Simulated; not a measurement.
**GaP: Ni on a Ga site**

Computed with DFT PBE, scalar-relativistic, plane waves, PAW. (420 eV cutoff, 1×1×1 k-mesh, Gaussian smearing of 0.01 eV, collinear spin)

Host crystal, relaxed:

```yaml
crystal:
  lattice:
    - [3.88110, 0.00000, 0.00000]
    - [-1.94055, 3.36113, 0.00000]
    - [0.00000, 0.00000, 6.39383]
  atoms:
    - { symbol: Ga, position: [0.66667, 0.33333, 0.49995] }
    - { symbol: Ga, position: [0.33333, 0.66667, 0.99995] }
    - { symbol: P, position: [0.66667, 0.33333, 0.87405] }
    - { symbol: P, position: [0.33333, 0.66667, 0.37405] }
```

Supercell of 72 atoms, rows in host cell vectors: 0 -3 0; -3 0 0; 0 0 -2. Atoms relax at the host's cell, keeping the symmetry that the supercell leaves at the site. The cell is small, so energies carry finite-size errors of tenths of an eV. The zone centre alone is far too coarse a mesh for this cell, so the numbers show that error and aren't the defect's converged properties. The host's Kohn–Sham gap is 1.29 eV.

Starting moments were lost in some runs.

Defect: Ni on a Ga site, charge -1.

Command:

```bash
dft run input.yaml --threads 4 --pin off --max-ram 8192MiB --backend cpu --events-out ev --progress --plain --runs-dir out
```

The input:

```yaml
crystal:
  lattice:
    - [5.8216462008, -10.0833870035, 0.0]
    - [-11.6432924016, 0.0, 0.0]
    - [0.0, 0.0, -12.7876508143]
  atoms:
    - { symbol: Ni, position: [0.5555555556, 0.4444444444, 0.2504471004], spin: 2.0 }
    - { symbol: Ga, position: [0.5555555556, 0.4444444444, 0.7488979081] }
    - { symbol: Ga, position: [0.2250483433, 0.4448554405, 0.2500665025] }
    - { symbol: Ga, position: [0.2229856328, 0.4446893438, 0.7499150007] }
    - { symbol: Ga, position: [0.8864737638, 0.4448554405, 0.2500665025] }
    - { symbol: Ga, position: [0.8883703776, 0.4446893438, 0.7499150007] }
    - { symbol: Ga, position: [0.5551445595, 0.1135262362, 0.2500665025] }
    - { symbol: Ga, position: [0.5553106562, 0.1116296224, 0.7499150007] }
    - { symbol: Ga, position: [0.2250483433, 0.1135262362, 0.2500665025] }
    - { symbol: Ga, position: [0.2229856328, 0.1116296224, 0.7499150007] }
    - { symbol: Ga, position: [0.8888888889, 0.1111111111, 0.2497054665] }
    - { symbol: Ga, position: [0.8888888889, 0.1111111111, 0.7501572898] }
    - { symbol: Ga, position: [0.5551445595, 0.7749516567, 0.2500665025] }
    - { symbol: Ga, position: [0.5553106562, 0.7770143672, 0.7499150007] }
    - { symbol: Ga, position: [0.2222222222, 0.7777777778, 0.2502339732] }
    - { symbol: Ga, position: [0.2222222222, 0.7777777778, 0.7500502825] }
    - { symbol: Ga, position: [0.8864737638, 0.7749516567, 0.2500665025] }
    - { symbol: Ga, position: [0.8883703776, 0.7770143672, 0.7499150007] }
    - { symbol: Ga, position: [0.4465046894, 0.5534953106, 0.001799139] }
    - { symbol: Ga, position: [0.4447991067, 0.5552008933, 0.4964418714] }
    - { symbol: Ga, position: [0.1110146294, 0.5553625922, -6.99334e-05] }
    - { symbol: Ga, position: [0.1111303916, 0.5555941166, 0.500170354] }
    - { symbol: Ga, position: [0.7736572879, 0.5534953106, 0.001799139] }
    - { symbol: Ga, position: [0.7770684532, 0.5552008933, 0.4964418714] }
    - { symbol: Ga, position: [0.4465046894, 0.2263427121, 0.001799139] }
    - { symbol: Ga, position: [0.4447991067, 0.2229315468, 0.4964418714] }
    - { symbol: Ga, position: [0.1115699242, 0.2224516288, 0.0001905014] }
    - { symbol: Ga, position: [0.1111352923, 0.2222343128, 0.5001476012] }
    - { symbol: Ga, position: [0.7775483712, 0.2224516288, 0.0001905014] }
    - { symbol: Ga, position: [0.7777656872, 0.2222343128, 0.5001476012] }
    - { symbol: Ga, position: [0.4446374078, 0.8889853706, -6.99334e-05] }
    - { symbol: Ga, position: [0.4444058834, 0.8888696084, 0.500170354] }
    - { symbol: Ga, position: [0.1110146294, 0.8889853706, -6.99334e-05] }
    - { symbol: Ga, position: [0.1111303916, 0.8888696084, 0.500170354] }
    - { symbol: Ga, position: [0.7775483712, 0.8884300758, 0.0001905014] }
    - { symbol: Ga, position: [0.7777656872, 0.8888647077, 0.5001476012] }
    - { symbol: P, position: [0.5555555556, 0.4444444444, 0.0740198752] }
    - { symbol: P, position: [0.5555555556, 0.4444444444, 0.5625018333] }
    - { symbol: P, position: [0.2225809477, 0.4445662317, 0.0632514859] }
    - { symbol: P, position: [0.2230913404, 0.4448763876, 0.5626252312] }
    - { symbol: P, position: [0.8886519506, 0.4445662317, 0.0632514859] }
    - { symbol: P, position: [0.8884517139, 0.4448763876, 0.5626252312] }
    - { symbol: P, position: [0.5554337683, 0.1113480494, 0.0632514859] }
    - { symbol: P, position: [0.5551236124, 0.1115482861, 0.5626252312] }
    - { symbol: P, position: [0.2225809477, 0.1113480494, 0.0632514859] }
    - { symbol: P, position: [0.2230913404, 0.1115482861, 0.5626252312] }
    - { symbol: P, position: [0.8888888889, 0.1111111111, 0.0628303069] }
    - { symbol: P, position: [0.8888888889, 0.1111111111, 0.5635649695] }
    - { symbol: P, position: [0.5554337683, 0.7774190523, 0.0632514859] }
    - { symbol: P, position: [0.5551236124, 0.7769086596, 0.5626252312] }
    - { symbol: P, position: [0.2222222222, 0.7777777778, 0.0630242636] }
    - { symbol: P, position: [0.2222222222, 0.7777777778, 0.5633781562] }
    - { symbol: P, position: [0.8886519506, 0.7774190523, 0.0632514859] }
    - { symbol: P, position: [0.8884517139, 0.7769086596, 0.5626252312] }
    - { symbol: P, position: [0.4497901866, 0.5502098134, 0.3095343753] }
    - { symbol: P, position: [0.4448425813, 0.5551574187, 0.8141385462] }
    - { symbol: P, position: [0.1110528374, 0.5554390082, 0.3132424209] }
    - { symbol: P, position: [0.1110049975, 0.5553433283, 0.8128914367] }
    - { symbol: P, position: [0.7670862936, 0.5502098134, 0.3095343753] }
    - { symbol: P, position: [0.7769815041, 0.5551574187, 0.8141385462] }
    - { symbol: P, position: [0.4497901866, 0.2329137064, 0.3095343753] }
    - { symbol: P, position: [0.4448425813, 0.2230184959, 0.8141385462] }
    - { symbol: P, position: [0.1113343894, 0.2223338614, 0.3132361316] }
    - { symbol: P, position: [0.1113180532, 0.2223256933, 0.8129573068] }
    - { symbol: P, position: [0.7776661386, 0.2223338614, 0.3132361316] }
    - { symbol: P, position: [0.7776743067, 0.2223256933, 0.8129573068] }
    - { symbol: P, position: [0.4445609918, 0.8889471626, 0.3132424209] }
    - { symbol: P, position: [0.4446566717, 0.8889950025, 0.8128914367] }
    - { symbol: P, position: [0.1110528374, 0.8889471626, 0.3132424209] }
    - { symbol: P, position: [0.1110049975, 0.8889950025, 0.8128914367] }
    - { symbol: P, position: [0.7776661386, 0.8886656106, 0.3132361316] }
    - { symbol: P, position: [0.7776743067, 0.8886819468, 0.8129573068] }
  host:
    lattice:
      - [3.8810974672, 0.0, 0.0]
      - [-1.9405487336, 3.3611290012, 0.0]
      - [0.0, 0.0, 6.3938254072]
    atoms:
      - { symbol: Ga, position: [0.6666666667, 0.3333333333, 0.4999503395] }
      - { symbol: Ga, position: [0.3333333333, 0.6666666667, -4.96605e-05] }
      - { symbol: P, position: [0.6666666667, 0.3333333333, 0.8740496605] }
      - { symbol: P, position: [0.3333333333, 0.6666666667, 0.3740496605] }
total_charge: -1
basis:
  ecutwfc: 420
  xc_grid: 2
kpoints:
  mp_grid: { grid: [1, 1, 1], shift: [0.0, 0.0, 0.0] }
hamiltonian:
  xc: pbe
scf:
  occupations: { method: gaussian, width: 0.01 }
output:
  forces: true
  stress: false
  eigenvalues: true
  populations: true
  charged_corrections:
    defect_position: [0.55555556, 0.44444444, 0.25002483]
    epsilon: [[12.175, 0.0, 0.0], [0.0, 12.175, 0.0], [0.0, 0.0, 12.9624]]
magnetization:
  spin_polarized: true
relax:
  adjacent_minimum: "off"
  f_tol: 0.025
  max_steps: 45
```

From the output:

```
Warning: RAYON_NUM_THREADS=4 ignored (pool sized by the plan → 4); use --threads N
Crystal: 72 atoms, lattice volume = 1501.319 Å³
Basis set: ecut = 420 eV, 29401 PW (Γ), exchange–correlation on 160×160×180 points (8 copies of the dense FFT grid, shifted against one another)
Bands: 400, of which v1, the nominal top of the filled ones, is band 327 counted from 1 (326 counted from 0)
Symmetry: 6 space group operations
Space group: P3m1 (ITA 156), of the structure as read, at distance tolerance 1.1e-4 Å
k-points: 1
relax step   1: F+E_penalty+E_count = -165463.12164823 eV  Δ(F+E_penalty+E_count) = +0.000e0 eV  max|allowed force component| = 3.180e-1 eV/Å  Δτ_max = 0.0000 Å
relax step   2: F+E_penalty+E_count = -165463.17544815 eV  Δ(F+E_penalty+E_count) = -5.380e-2 eV  max|allowed force component| = 8.501e-2 eV/Å  Δτ_max = 0.0425 Å
relax step   3: F+E_penalty+E_count = -165463.17887273 eV  Δ(F+E_penalty+E_count) = -3.425e-3 eV  max|allowed force component| = 1.806e-2 eV/Å  Δτ_max = 0.0164 Å
SCF converged after 9 iterations
Free energy (F): -165463.178873 eV
E sigma→0 (E₀):  -165463.178873 eV
Fermi energy:    7.418017 eV
```

The relaxation gained 0.06 eV in 3 steps. Time: 2.8 min on 4 threads of Arm Neoverse V1 (shared host), peak memory 3.4 GiB.